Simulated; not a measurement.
The system is ZrNi.

```
Zr Ni
1.0
     1.63400   -4.96850    0.00000
     1.63400    4.96850    0.00000
     0.00000    0.00000    4.10100
Zr Ni
2 2
Direct
  0.36090 0.63910 0.75000
  0.63910 0.36090 0.25000
  0.08170 0.91830 0.75000
  0.91830 0.08170 0.25000
```

| Quantity | Value |
| --- | --- |
| Program | unnamed code |
| Task | relaxation of cell and atoms |
| Functional | PBEsol |
| Dispersion | D3(BJ)-ATM |
| Potentials or basis | built-in PAW |
| Cutoff | 420 eV (not typed: the program's choice for these potentials) |
| k mesh | 9 × 9 × 7 |
| Occupations | fermi-dirac, width 0.05 eV |
| Spin | collinear spin, ferromagnetic start |
| Starting moments | [0.0, 0.0, 1.0, 1.0] μB |

At the start: volume 16.65 Å³/atom.

Problem. Where does the relaxation end?

Solution. It ends after 6 steps and the volume is 15.71 Å³/atom (-5.7 %); space group Cmcm (No. 63, to 0.05 Å); moment 0.00 μB per cell.

The path:
```
step  energy change (eV)  largest force (eV/Å)  volume (Å³)
   1              0.0000                0.0736        66.59
   2             -0.1048                0.0650        63.17
   3             -0.1075                0.0649        62.81
   4             -0.1081                0.0135        62.82
   5             -0.1081                0.0007        62.83
   6             -0.1073                0.0009        62.83
```

Final structure:
```xyz
4
Lattice="1.6107 -4.8912 0.0000 1.6107 4.8912 0.0000 0.0000 0.0000 3.9872" Properties=species:S:1:pos:R:3 pbc="T T T"
Zr    1.6107    1.3666    2.9904
Zr    1.6107   -1.3666    0.9968
Ni    1.6107    4.0778    2.9904
Ni    1.6107   -4.0778    0.9968
```

Caveat: the plane-wave basis is chosen anew once the cell has moved, so the energies of steps on either side of that aren't comparable; pairwise dispersion overbinds metals, which lowers pressure and volume; the PAW data sets come from PBE, with cores solved anew for the run's functional, which leaves a small shift of forces and pressure; the starting moments weren't kept.

Time and hardware: a run of the calculation behind this (4 atoms in its input) took 3.8 min on one thread of Intel Xeon at 2.3 GHz, with a peak memory of 0.68 GiB. Command: `dft run input.yaml --threads 1 --pin off --max-ram 3584MiB --backend cpu --events-out ev --progress --plain --runs-dir out`. The host was shared, and the program was a development build.
